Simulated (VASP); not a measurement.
# CoSbS (Pmn2_1) in VASP: further runs

One crystal, CoSbS, is run at these levels: PBE; tasks: single point.

All numbers are computed with VASP 6.6.1; they aren't measurements. Logs are shortened: lines on timing, memory, paths and dates and some standing lists are left out, and cuts for length are marked.

**1. The structure**

It takes space group Pmn2_1 (No. 31, orthorhombic). The conventional cell has a = 3.640 Å, b = 4.866 Å, c = 5.839 Å, α = 90.00°, β = 90.00°, γ = 90.00°. Co (site symmetry m) has 3 S at 2.28 to 2.35 Å and 3 Sb at 2.49 to 2.50 Å as nearest neighbours. Sb (site symmetry m) is surrounded by 3 Co at 2.49 to 2.50 Å and 1 S at 2.58 Å. S (site symmetry m) is surrounded by 3 Co at 2.28 to 2.35 Å and 1 Sb at 2.58 Å.

Measurements of this composition are mostly on another form, of space group No. 61.

**2. Single point, PBE**

Input file INCAR:

```
PREC = Accurate ; ENCUT = 520
EDIFF = 1E-6 ; ISMEAR = 0
SIGMA = 0.1 ; LREAL = F
LASPH = T ; NELM = 100
ALGO = Fast ; ISIF = 2
LWAVE = F ; LCHARG = F
GGA = PE ; NBANDS = 29
```

Input file KPOINTS:

```
regular mesh
0
Gamma
  10 8 6
```

Input file POSCAR:

```
CoSbS
1.0
    3.6402576438      0.0000000000      0.0000000000
    0.0000000000      4.8662803281      0.0000000000
    0.0000000000      0.0000000000      5.8391556337
Co Sb S
2 2 2
Direct
    0.0000000000      0.2839917778     -0.0009551335
    0.5000000000      0.7160082222      0.4990448665
    0.0000000000      0.0350899676      0.3721170742
    0.5000000000      0.9649100324      0.8721170742
    0.0000000000      0.4592165710      0.6365380593
    0.5000000000      0.5407834290      0.1365380593
```

Potentials or basis: VASP PAW PBE potentials, release 64 (Co, Sb, S).

On the command line:

```
cat potpaw_PBE.64/Co/POTCAR potpaw_PBE.64/Sb/POTCAR potpaw_PBE.64/S/POTCAR > POTCAR
mpirun -np 1 vasp_std > vasp.out
```

OUTCAR:

```text
PREC = Accurate
   ENCUT = 520
   EDIFF = 1E-6
   ISMEAR = 0
   LREAL = F
   LASPH = T
   NELM = 100
   ISIF = 2
   GGA = PE

 ion  position               nearest neighbor table
   1  0.000  0.284  0.999-   5 2.28   6 2.35   6 2.35   3 2.49   4 2.50   4 2.50
   2  0.500  0.716  0.499-   6 2.28   5 2.35   5 2.35   4 2.49   3 2.50   3 2.50
   3  0.000  0.035  0.372-   1 2.49   2 2.50   2 2.50   5 2.58   5 3.20   4 3.46   4 3.46   4 3.46
                             4 3.46
   4  0.500  0.965  0.872-   2 2.49   1 2.50   1 2.50   6 2.58   6 3.20   3 3.46   3 3.46   3 3.46
                             3 3.46
   5  0.000  0.459  0.637-   1 2.28   2 2.35   2 2.35   3 2.58   3 3.20
   6  0.500  0.541  0.137-   2 2.28   1 2.35   1 2.35   4 2.58   4 3.20

  LATTYP: Found a simple orthorhombic cell.
 ALAT       =     3.6402576438
 B/A-ratio  =     1.3367955799
 C/A-ratio  =     1.6040500989

  Lattice vectors:

 A1 = (   3.6402576438,   0.0000000000,   0.0000000000)
 A2 = (   0.0000000000,   4.8662803281,   0.0000000000)
 A3 = (   0.0000000000,   0.0000000000,   5.8391556337)

Analysis of symmetry for initial positions (statically):
=====================================================================
 Subroutine PRICEL returns:
 Original cell was already a primitive cell.

 Routine SETGRP: Setting up the symmetry group for a
 simple orthorhombic supercell.

 Subroutine GETGRP returns: Found  4 space group operations
 (whereof  2 operations were pure point group operations)
 out of a pool of  8 trial point group operations.

The static configuration has the point symmetry C_1h.
 The point group associated with its full space group is C_2v.

Analysis of symmetry for dynamics (positions and initial velocities):
=====================================================================
 Subroutine PRICEL returns:
 Original cell was already a primitive cell.

 Routine SETGRP: Setting up the symmetry group for a
 simple orthorhombic supercell.

 Subroutine GETGRP returns: Found  4 space group operations
 (whereof  2 operations were pure point group operations)
 out of a pool of  8 trial point group operations.

The dynamic configuration has the point symmetry C_1h.
 The point group associated with its full space group is C_2v.

 Subroutine INISYM returns: Found  4 space group operations
 (whereof  2 operations are pure point group operations),
 and found     1 'primitive' translations

----------------------------------------------------------------------------------------

                                     Primitive cell

  volume of cell :     103.4378

  direct lattice vectors                    reciprocal lattice vectors
     3.640257644  0.000000000  0.000000000     0.274705831  0.000000000  0.000000000
     0.000000000  4.866280328  0.000000000     0.000000000  0.205495765  0.000000000
     0.000000000  0.000000000  5.839155634     0.000000000  0.000000000  0.171257638

  length of vectors
     3.640257644  4.866280328  5.839155634     0.274705831  0.205495765  0.171257638

  position of ions in fractional coordinates (direct lattice)
     0.000000000  0.283991778  0.999044867
     0.500000000  0.716008222  0.499044867
     0.000000000  0.035089968  0.372117074
     0.500000000  0.964910032  0.872117074
     0.000000000  0.459216571  0.636538059
     0.500000000  0.540783429  0.136538059

  ion indices of the primitive-cell ions
   primitive index   ion index
                 1           1
                 2           2
                 3           3
                 4           4
                 5           5
                 6           6

----------------------------------------------------------------------------------------

 KPOINTS: regular mesh

Automatic generation of k-mesh.
 Grid dimensions read from file:
 generate k-points for:   10    8    6

 Generating k-lattice:

  Cartesian coordinates                     Fractional coordinates (reciprocal lattice)
     0.027470583  0.000000000  0.000000000     0.100000000  0.000000000  0.000000000
     0.000000000  0.025686971  0.000000000     0.000000000  0.125000000  0.000000000
     0.000000000  0.000000000  0.028542940     0.000000000  0.000000000  0.166666667

  Length of vectors
     0.027470583  0.025686971  0.028542940

  Shift w.r.t. Gamma in fractional coordinates (k-lattice)
     0.000000000  0.000000000  0.000000000

 Subroutine IBZKPT returns following result:
 ===========================================

 Found    120 irreducible k-points:

 Following reciprocal coordinates:
            Coordinates               Weight
  0.000000  0.000000  0.000000      1.000000
  0.100000  0.000000  0.000000      2.000000
  0.200000  0.000000  0.000000      2.000000
  0.300000  0.000000  0.000000      2.000000
  0.400000  0.000000  0.000000      2.000000
  0.500000  0.000000  0.000000      1.000000
[... 16 lines left out ...]
  0.400000  0.375000  0.000000      4.000000
  0.500000  0.375000  0.000000      2.000000
 [... further k-points ...]
   k-points           NKPTS =    120   k-points in BZ     NKDIM =    120   number of bands    NBANDS=     29
   number of dos      NEDOS =    301   number of ions     NIONS =      6
   total plane-waves  NPLWV =  48384
   dimension x,y,z NGX =    28 NGY =   36 NGZ =   48
   dimension x,y,z NGXF=    56 NGYF=   72 NGZF=   96
   ions per type =               2   2   2
   NGX,Y,Z   is equivalent  to a cutoff of  12.79, 12.30, 13.67 a.u.
   NGXF,Y,Z  is equivalent  to a cutoff of  25.57, 24.60, 27.33 a.u.
 SYSTEM =  unknown system
   PREC   = accura    normal or accurate (medium, high low for compatibility)
   ISTART =      0    job   : 0-new  1-cont  2-samecut
   ICHARG =      2    charge: 1-file 2-atom 10-const
   ISPIN  =      1    spin polarized calculation?
   LNONCOLLINEAR =      F non collinear calculations
   LSORBIT =      F    spin-orbit coupling
   LASPH  =      T    aspherical Exc in radial PAW
   ENCUT  =  520.0 eV  38.22 Ry    6.18 a.u.   6.77  9.05 10.86*2*pi/ulx,y,z
   NELM   =    100;   NELMIN=  2; NELMDL= -5     # of ELM steps
   EDIFF  = 0.1E-05   stopping-criterion for ELM
   LREAL  =      F    real-space projection
   EDIFFG = 0.1E-04   stopping-criterion for IOM
   NSW    =      0    number of steps for IOM
   IBRION =     -1    ionic relax: 0-MD 1-quasi-New 2-CG
   NFREE  =      0    steps in history (QN), initial steepest desc. (CG)
   ISIF   =      2    stress and relaxation
   ISYM   =      2    0-nonsym 1-usesym 2-fastsym
   POTIM  = 0.5000    time-step for ionic-motion
   TEBEG  =    0.0;   TEEND  =   0.0 temperature during run
   PSTRESS=    0.0 pullay stress
   NELECT =      40.0000    total number of electrons
   NUPDOWN=      -1.0000    fix difference up-down
   EMIN   =  10.00;   EMAX   =-10.00  energy-range for DOS
   EFERMI =   0.00;   METHOD = LEGACY
   ISMEAR =     0;   SIGMA  =   0.10  broadening in eV -4-tet -1-fermi 0-gaus
   EFERMI_NEDOS =   21; number of points for ismear=-14 and -15
   IALGO  =     68    algorithm
   IMIX   =      4    mixing-type and parameters
     AMIX     =   0.40;   BMIX     =  1.00
     AMIX_MAG =   1.60;   BMIX_MAG =  1.00
  volume/ion in A,a.u.               =      17.24       116.34
  Fermi-wavevector in a.u.,A,eV,Ry     =   1.192711  2.253896 19.355083  1.422558
  Thomas-Fermi vector in A             =   2.328742
   LORBIT       =      0    0 simple, 1 ext, 2 COOP (PROOUT), +10 PAW based schemes
   GGA     = PE    functional components
   LHFCALC =     F    Hartree Fock is set to
   AEXX    =    0.0000 exact exchange contribution
   IVDW    =     0    specifies the selected vdW correction
   LEPSILON=     F    determine dielectric tensor
   LRPA    =     F    only Hartree local field effects (RPA)
 non-spin polarized calculation
 RMM-DIIS sequential band-by-band and
 Gauss-broadening in eV      SIGMA  =   0.10
  energy-cutoff  :      520.00
  volume of cell :      103.44
 maximum number of plane-waves:      2810
 NGX is ok and might be reduce to    28
   NGX = 13   NGY = 19   NGZ = 21

 number of electron      40.0000003 magnetization

 Free energy of the ion-electron system (eV)
  ---------------------------------------------------
  ext. energy  EPLUGINS =         0.00000000
  ---------------------------------------------------
  free energy    TOTEN  =       -32.75083736 eV

  energy without entropy =      -32.74549883  energy(sigma->0) =      -32.74816810

 E-fermi :   9.0368     XC(G=0): -11.1539

 val. band max:        9.0156695168   @ k =   0.5000   0.1250   0.5000
 cond. band min:       9.0384386184   @ k =   0.0000   0.2500   0.1667
 fundamental gap:      0.0227691016
 Fermi energy:         9.0367653696

 k-point     1 :       0.0000    0.0000    0.0000
  band No.  band energies     occupation
      1      -6.0416      2.00000
      2      -4.3728      2.00000
      3      -0.8128      2.00000
      4      -0.4354      2.00000
      5       2.2823      2.00000
      6       3.7767      2.00000
[... 21 lines left out ...]
     28      14.3992      0.00000
     29      15.7065      0.00000

 k-point     2 :       0.1000    0.0000    0.0000
  band No.  band energies     occupation
      1      -5.9690      2.00000
      2      -4.3607      2.00000
      3      -0.7723      2.00000
      4      -0.3710      2.00000
      5       2.3804      2.00000
      6       3.7489      2.00000
[... 21 lines left out ...]
     28      14.3901      0.00000
     29      14.9136      0.00000

 k-point     3 :       0.2000    0.0000    0.0000
  band No.  band energies     occupation
      1      -5.7602      2.00000
      2      -4.3408      2.00000
      3      -0.6576      2.00000
      4      -0.2016      2.00000
      5       2.6664      2.00000
      6       3.4965      2.00000
[... 21 lines left out ...]
     28      14.8435      0.00000
     29      14.9315      0.00000

 k-point     4 :       0.3000    0.0000    0.0000
  band No.  band energies     occupation
      1      -5.4438      2.00000
      2      -4.3595      2.00000
      3      -0.4872      2.00000
      4      -0.0151      2.00000
      5       3.0489      2.00000
      6       3.1164      2.00000
[... 21 lines left out ...]
     28      15.3078      0.00000
     29      15.6555      0.00000

 k-point     5 :       0.4000    0.0000    0.0000
  band No.  band energies     occupation
      1      -5.0732      2.00000
      2      -4.4768      2.00000
      3      -0.2864      2.00000
      4       0.0387      2.00000
      5       2.9270      2.00000
      6       3.6410      2.00000
[... 21 lines left out ...]
     28      14.3024      0.00000
     29      16.5215      0.00000
[... 510 lines left out ...]
     28      15.4482      0.00000
     29      16.0788      0.00000

 k-point    22 :       0.3000    0.3750    0.0000
  band No.  band energies     occupation
      1      -5.0949      2.00000
      2      -4.3119      2.00000
      3      -1.6859      2.00000
      4       0.2189      2.00000
      5       2.9637      2.00000
      6       3.3275      2.00000
[... 21 lines left out ...]
     28      15.8014      0.00000
     29      16.2425      0.00000

 k-point    23 :       0.4000    0.3750    0.0000
  band No.  band energies     occupation
      1      -4.8106      2.00000
      2      -4.3846      2.00000
      3      -1.1206      2.00000
      4      -0.0036      2.00000
      5       3.1722      2.00000
      6       3.5777      2.00000
[... 21 lines left out ...]
     28      15.9140      0.00000
     29      16.5072      0.00000

 k-point    24 :       0.5000    0.3750    0.0000
  band No.  band energies     occupation
      1      -4.5560      2.00000
      2      -4.5560      2.00000
      3      -0.5084      2.00000
      4      -0.5084      2.00000
      5       3.3244      2.00000
      6       3.3244      2.00000
[... 21 lines left out ...]
     28      15.8164      0.00000
     29      16.5668      0.00000

 [... further k-points ...]

------------------------ aborting loop because EDIFF is reached ----------------------------------------

  FORCE on cell =-STRESS in cart. coord.  units (eV):
  Direction    XX          YY          ZZ          XY          YZ          ZX
  --------------------------------------------------------------------------------------
  -------------------------------------------------------------------------------------
  Total       -0.1478480     -0.1876754     -0.1215619      0.0000000      0.0000000      0.0000000
  in kB       -2.2900589     -2.9069571     -1.8829067      0.0000000      0.0000000      0.0000000
  external PRESSURE =      -2.3599742 kB  Pullay stress =       0.0000000 kB

 VOLUME and BASIS-vectors are now :
 -----------------------------------------------------------------------------
  energy-cutoff  :      520.00
  volume of cell :      103.44
      direct lattice vectors                 reciprocal lattice vectors
     3.640257644  0.000000000  0.000000000     0.274705831  0.000000000  0.000000000
     0.000000000  4.866280328  0.000000000     0.000000000  0.205495765  0.000000000
     0.000000000  0.000000000  5.839155634     0.000000000  0.000000000  0.171257638

 POSITION                                       TOTAL-FORCE (eV/Angst)
 -----------------------------------------------------------------------------------
      0.00000      1.38198      5.83358         0.000000     -0.015347      0.001729
      1.82013      3.48430      2.91400         0.000000      0.015347      0.001729
      0.00000      0.17076      2.17285         0.000000     -0.001881     -0.007037
      1.82013      4.69552      5.09243         0.000000      0.001881     -0.007037
      0.00000      2.23468      3.71684         0.000000     -0.006000      0.005308
      1.82013      2.63160      0.79727         0.000000      0.006000      0.005308
 -----------------------------------------------------------------------------------
    total drift:                                0.000000      0.000000     -0.000627

  FREE ENERGIE OF THE ION-ELECTRON SYSTEM (eV)
  ---------------------------------------------------
  free  energy   TOTEN  =       -32.7508373625 eV

  energy  without entropy=      -32.7454988276  energy(sigma->0) =      -32.74816810
```

Wall time 3.8 min (1 thread of Intel Xeon Platinum 8488C (Sapphire Rapids), shared host); peak memory 0.45 GiB.

Results:

| Quantity | Value |
| --- | --- |
| Free energy | -32.7508 eV |
| Pressure | -0.2 GPa |
| Largest force | 0.015 eV/Å |
| Band gap on the k mesh | none (metal or under the smearing width) |

Forces in eV/Å, atoms in the order of the input:
```
Co   0.000 -0.015  0.002
Co   0.000  0.015  0.002
Sb   0.000 -0.002 -0.007
Sb   0.000  0.002 -0.007
S    0.000 -0.006  0.005
S    0.000  0.006  0.005
```

Caveat: the run has no spin polarisation. With open d or f shells a metallic result of PBE can be an artefact of self-interaction; +U or a hybrid may open a gap.

(Part 1 of 2 ends here.)
